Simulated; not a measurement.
**Point defect: S on a Se site in InSe**

Computed with DFT PBE+D3(BJ), scalar-relativistic, plane waves, PAW. Settings: 420 eV cutoff, 2×2×2 k-mesh, shifted by half a step, Gaussian smearing of 0.01 eV, no spin polarisation.

Host crystal, relaxed:

```
In Se
1.0
     5.94661   -2.06926    0.01756
     5.94661    2.06926    0.01756
    -1.60811    0.00000    4.19917
In Se
2 2
Direct
  0.88486 0.88486 0.01934
  0.11514 0.11514 0.98066
  0.65294 0.65294 0.63354
  0.34706 0.34706 0.36646
```

Supercell of 36 atoms, rows in host cell vectors: -2 1 1; -1 2 -1; 1 -2 -2. Atoms relax at the host's cell from a start displaced at random by 0.05 Å near the defect, so other minima may exist. The cell is small, so energies carry finite-size errors of tenths of an eV. The host's Kohn–Sham gap is 0.52 eV. Atoms are taken from and returned to the elements' standard states.

Defect: S on a Se site at (0.653, 0.653, 0.634) of the host cell.

(1) What is the formation energy of the neutral defect?

(2) Does the neutral defect carry a moment, and how do its surroundings relax?

Results:

(1) -0.10 eV.

(2) The neutral run had no spin polarisation, so a moment wasn't tested. The nearest neighbours before are 1 In at 2.69 Å, 2 In at 2.72 Å; after relaxation the atoms near the site are 1 In at 2.59 Å, 2 In at 2.61 Å; the largest move is 0.10 Å.

Cost: 2 runs of about 25 core-minutes in all, on Intel Xeon Platinum 8259CL (Skylake/Cascade Lake) (shared hosts).